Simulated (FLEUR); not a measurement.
# NiO2 (P-3m1) in FLEUR: single point with PBE

Aim: the single point of NiO2 with PBE.

Everything below comes from runs of FLEUR MaX-R8.1 (later development tree). Logs are shortened: lines on timing, memory, paths and dates and some standing lists are left out, and cuts for length are marked.

## Step 1: Starting point

It takes space group P-3m1 (No. 164, trigonal). Conventional cell: a = 2.799 Å, b = 2.799 Å, c = 4.618 Å, α = 90.00°, β = 90.00°, γ = 120.00°. Ni (site symmetry -3m) has 6 O at 1.88 Å as nearest neighbours. O (site symmetry 3m) is surrounded by 3 Ni at 1.88 Å.

The cell comes from a database or a generator and needn't be the stable form of this composition.

## Step 2: Single point, PBE, collinear spin, ferromagnetic start

The input, inp.xml:

```xml
<?xml version="1.0" encoding="UTF-8" standalone="no"?>
<fleurInput fleurInputVersion="0.39">
   <comment>
      NiO2                                                                                                
   </comment>
   <calculationSetup>
      <cutoffs Kmax="5.07" Gmax="15.7" GmaxXC="15.7" numbands="0"/>
      <scfLoop itmax="60" minDistance="0.00001" maxIterBroyd="15" imix="Anderson" alpha="0.05" precondParam="0.0" spinf="2.0" sdNocoIR="T"/>
      <coreElectrons ctail="T" frcor="F" kcrel="0" coretail_lmax="0"/>
      <xcFunctional name="pbe" relativisticCorrections="F"/>
      <magnetism jspins="2"/>
      <soc l_soc="F" theta="0.0" phi="0.0" spav="F"/>
      <expertModes spex="0" secvar="F"/>
      <geometryOptimization l_f="T" forcealpha="1.0" forcemix="BFGS" epsdisp="0.0005" epsforce="0.0002"/>
      <ldaU l_linMix="F" mixParam="0.05" spinf="1.0"/>
   </calculationSetup>
   <cell>
      <bzIntegration valenceElectrons="30.0" mode="hist" fermiSmearingEnergy="0.00183747">
         <kPointListSelection listName="default-1"/>
         <!-- k-points included here -->
         <xi:include xmlns:xi="http://www.w3.org/2001/XInclude" href="kpts.xml"> </xi:include>
      </bzIntegration>
      <!-- symmetry operations included here -->
      <xi:include xmlns:xi="http://www.w3.org/2001/XInclude" href="sym.xml"> </xi:include>
      <bulkLattice scale="1.0">
         <bravaisMatrix>
            <row-1>    5.2889312073472103     0.0000000000000000     0.0000000000000000</row-1>
            <row-2>   -2.6444656036736052     4.5803487845421227     0.0000000000000000</row-2>
            <row-3>    0.0000000000000000     0.0000000000000000     8.7272711386348156</row-3>
         </bravaisMatrix>
      </bulkLattice>
   </cell>
   <atomSpecies>
      <species name="Nickel (Ni1.000" element="Ni" atomicNumber="28">
         <mtSphere radius="1.8" gridPoints="615" logIncrement="0.02"/>
         <atomicCutoffs lmax="8" lnonsphr="6"/>
         <electronConfig flipSpins="F">
            <coreConfig>(1s1/2) (2s1/2) (2p1/2) (2p3/2)</coreConfig>
            <valenceConfig>(3s1/2) (3p1/2) (3p3/2) (4s1/2) (3d3/2) (3d5/2)</valenceConfig>
            <stateOccupation state="(3d3/2)" spinUp="1.6" spinDown="1.6"/>
            <stateOccupation state="(3d5/2)" spinUp="2.9" spinDown="1.9"/>
         </electronConfig>
         <energyParameters s="4" p="4" d="3" f="4"/>
         <lo type="SCLO" l="0" n="3" eDeriv="0"/>
         <lo type="SCLO" l="1" n="3" eDeriv="0"/>
         <lo type="SCLO" l="1" n="3" eDeriv="1"/>
         <lo type="SCLO" l="2" n="3" eDeriv="2"/>
         <lo type="SCLO" l="3" n="4" eDeriv="2"/>
      </species>
      <species name="Oxygen (O)" element="O" atomicNumber="8">
         <mtSphere radius="1.38" gridPoints="471" logIncrement="0.022"/>
         <atomicCutoffs lmax="8" lnonsphr="6"/>
         <electronConfig flipSpins="F">
            <coreConfig>(1s1/2)</coreConfig>
            <valenceConfig>(2s1/2) (2p1/2) (2p3/2)</valenceConfig>
            <stateOccupation state="(2p1/2)" spinUp="0.666667" spinDown="0.666667"/>
            <stateOccupation state="(2p3/2)" spinUp="1.333333" spinDown="1.333333"/>
         </electronConfig>
         <energyParameters s="2" p="2" d="3" f="4"/>
         <lo type="SCLO" l="0" n="2" eDeriv="2"/>
         <lo type="SCLO" l="1" n="2" eDeriv="2"/>
         <lo type="SCLO" l="2" n="3" eDeriv="2"/>
      </species>
   </atomSpecies>
   <atomGroups>
      <atomGroup species="Nickel (Ni1.000">
         <relPos label="                   1">.0000000000 .0000000000 1.000/2.000</relPos>
         <force calculate="T" relaxXYZ="TTT"/>
      </atomGroup>
      <atomGroup species="Oxygen (O)">
         <relPos label="                   2">1.000/3.000 -1.000/3.000 .2939610000</relPos>
         <relPos label="                   3">-1.000/3.000 1.000/3.000 -.2939610000</relPos>
         <force calculate="T" relaxXYZ="TTT"/>
      </atomGroup>
   </atomGroups>
   <output dos="F" band="F" slice="F">
      <checks vchk="F" cdinf="F"/>
      <bandDOS minEnergy="-.5*Htr" maxEnergy="0.5*Htr" sigma="0.015" storeEVData="T"/>
      <vacuumDOS vacdos="F" integ="F" star="F" nstars="0" locx1="0.0" locy1="0.0" locx2="0.0" locy2="0.0" nstm="0" tworkf="0.0"/>
      <unfoldingBand unfoldBand="F" supercellX="1" supercellY="1" supercellZ="1"/>
      <plotting iplot="0" polar="F">
         <plot TwoD="T" vec1="  1.0  0.0  0.0" vec2="  0.0  1.0  0.0" vec3="  0.0  0.0  1.0" zero="  0.0  0.0  0.0" file="plot"/>
      </plotting>
      <chargeDensitySlicing numkpt="0" minEigenval="0.0" maxEigenval="0.0" nnne="0" pallst="F"/>
      <specialOutput eonly="F"/>
      <moessbauerParams electricFieldGradient="T" isomerShift="T" coreHyperfine="T" valenceHyperfine="T"/>
      <magneticCircularDichroism mcd="F" energyLo="-10.0" energyUp="0.0"/>
   </output>
  <!-- We include the file relax.xml here to enable relaxations (see documentation) -->
  <xi:include xmlns:xi="http://www.w3.org/2001/XInclude" href="relax.xml"> <xi:fallback/> </xi:include>
</fleurInput>
```

The input, crystal.txt:

```
NiO2
&input cartesian=F /
2.7987818650  0.0000000000  0.0000000000
-1.3993909325  2.4238161948  0.0000000000
0.0000000000  0.0000000000  4.6182730000
1.8897261246
1.0 1.0 1.0

3
28 0.0000000000  0.0000000000  0.5000000000 : 1.000
8 0.3333333333  0.6666666667  0.2939610000
8 0.6666666667  0.3333333333  0.7060390000

&kpt div1=11 div2=11 div3=6 gamma=T /
```

Potentials or basis: all-electron, FLAPW.

Started as:

```console
inpgen -f crystal.txt -profile fastHighL
# inp.xml edited to the form shown
fleur_MPI
```

What it wrote:

```text
Welcome to FLEUR        (www.flapw.de)
      MaX-Release 8.1          (www.max-centre.eu)

 ========== k-point set info ==========
 Selected k-point list: default-1
 k-point list type: mesh
 11 x 11 x 6
 Number of k points: 84

 ------------Calculation Setup---------------------------
 Number of MPI-tasks      :            1
 Number of PE/node        :            1
 Number of OMP-threads    :            1
 Most efficient MPI parallelization for:
           1           2           3           4           6           7          12          14          21          28          42          84
 Additional eigenvalue parallelization possible
 Number of basis functions:          587
 Approximate size of matrices (H+S) per k-point:         0.005 GB
 --------------------------------------------------------
 Iteration:     1   Distance:      50.32671166 me/bohr^3
 Iteration:     2   Distance:      39.88993004 me/bohr^3
 Iteration:     3   Distance:      24.22870169 me/bohr^3
 Iteration:     4   Distance:      28.04071450 me/bohr^3
 Iteration:     5   Distance:       7.96747892 me/bohr^3
 Iteration:     6   Distance:      12.58293800 me/bohr^3
 Iteration:     7   Distance:       2.12440440 me/bohr^3
 Iteration:     8   Distance:       1.71087773 me/bohr^3
 Iteration:     9   Distance:       0.71214774 me/bohr^3
 Iteration:    10   Distance:       1.79346766 me/bohr^3
 Iteration:    11   Distance:       0.27827065 me/bohr^3
 Iteration:    12   Distance:       0.07732623 me/bohr^3
 Iteration:    13   Distance:       0.05886301 me/bohr^3
 Iteration:    14   Distance:       0.01238525 me/bohr^3
 Iteration:    15   Distance:       0.01670856 me/bohr^3
 Iteration:    16   Distance:       0.01551522 me/bohr^3
 Iteration:    17   Distance:       0.01430909 me/bohr^3
 Iteration:    18   Distance:       0.00708559 me/bohr^3
 Iteration:    19   Distance:       0.00198654 me/bohr^3
 Iteration:    20   Distance:       0.00081533 me/bohr^3
 Iteration:    21   Distance:       0.00090087 me/bohr^3
 Iteration:    22   Distance:       0.00018921 me/bohr^3
 Iteration:    23   Distance:       0.00008473 me/bohr^3
 Iteration:    24   Distance:       0.00006434 me/bohr^3
 Iteration:    25   Distance:       0.00002824 me/bohr^3
 Iteration:    26   Distance:       0.00000577 me/bohr^3
 Reset of history

 ********************************************************************
 Run finished successfully
 Stop message:
   Structural relaxation: new displacements generated
 ********************************************************************
```

Run time: 5.8 min. Hardware: 1 thread of Intel Xeon 6975P-C (Granite Rapids), shared host; peak memory 0.09 GiB.

Results:

```yaml
Free_energy: -45477.7883 eV
Largest_force: 0.039 eV/Å
Band_gap_on_the_k_mesh: 0.97 eV, indirect (least direct gap 1.22 eV)
Net_moment: 0.00 μB per cell
Valence_electrons_inside_the_program's_atomic_spheres: Ni 15.71; O 4.36 (radii Ni 1.8, O 1.38 bohr)
```

Forces on the atoms (eV/Å):
```
Ni   0.000  0.000  0.000
O    0.000  0.000  0.039
O    0.000  0.000 -0.039
```

Core levels (eV from the Fermi level):
```tsv
atom	levels
1 Ni	1s1/2 -8203.5, 2s1/2 -974.8, 2p1/2 -849.4, 2p3/2 -831.9
2 O	1s1/2 -505.7
3 O	1s1/2 -505.7
```

Caveat: an odd mesh through Γ misses points on the zone boundary, where band edges often lie. PBE gaps usually lie below the measured ones, often by a third to a half.
